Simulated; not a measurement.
# MgPd: moving Mg off its site

MgPd, Pm-3m, a = 3.160 Å (as given, not relaxed at this level: -1.7 GPa). The structure is a COD entry; whether it is the stable form wasn't checked. The program: PBEsol, PAW, 420 eV, Γ-centred 16×16×16 mesh on 2 atoms, Gaussian smearing 0.15 eV; no spin polarisation.

```yaml
crystal:
  lattice:
    - [3.16000, 0.00000, 0.00000]
    - [0.00000, 3.16000, 0.00000]
    - [0.00000, 0.00000, 3.16000]
  atoms:
    - { symbol: Mg, position: [0.00000, 0.00000, 0.00000] }
    - { symbol: Pd, position: [0.50000, 0.50000, 0.50000] }
```

Atom 1 (Mg) moves by x along the unit vector (0.707, 0.707, 0.000), with its periodic images; all else is held. y is the free energy of the cell over the start, F the force along the path summed over the moved atoms. Symmetry makes y even in x.

| x (Å) | y (meV) | F (eV/Å) |
| --- | --- | --- |
| -0.5000 | ? | ? |
| -0.2500 | 137.0 | 1.14 |
| 0.0000 | 0.0 | 0.00 |
| 0.0625 | 8.2 | -0.26 |
| 0.1250 | 33.2 | -0.54 |
| 0.1875 | 75.7 | -0.83 |
| 0.3125 | 218.8 | -1.49 |
| 0.3750 | 323.4 | -1.87 |
| 0.4375 | 453.5 | -2.30 |

Question: Fit y = c2 x² + c4 x⁴ to the energies of the other rows, give the force constant, and predict energy and force of the missing row.

Answer: Least squares on the rows shown. y = 2106.0 x² + 1376.4 x⁴. The force constant is 2 c2 = 4.21 eV/Å² (for all images moving together, not for a lone atom). With two atoms in a cubic cell this is the optical mode at Γ (in a metal it hangs on mesh and smearing): ω = 521.5 √(2 c2/μ) = 241 cm⁻¹ for μ = 19.79 u. The force −dy/dx at the missing row is 2.79 eV/Å (computed 2.79). At x = -0.5000 the fit asked for gives 612.5 meV. The run gave 612.2 meV, so the fit is 0.3 meV too high, a small miss on the scale of the series.

Timing: 9 of the runs behind this (PBEsol single point; inputs of 2 atoms) took 6.7 to 43 s of wall time each (median 32 s), on one thread of Arm Neoverse V1. Launch command: `dft run input.yaml --threads 1 --pin off --max-ram 2560MiB --backend cpu --events-out ev --progress --plain --runs-dir out`. The hosts were shared, and the program was a development build.
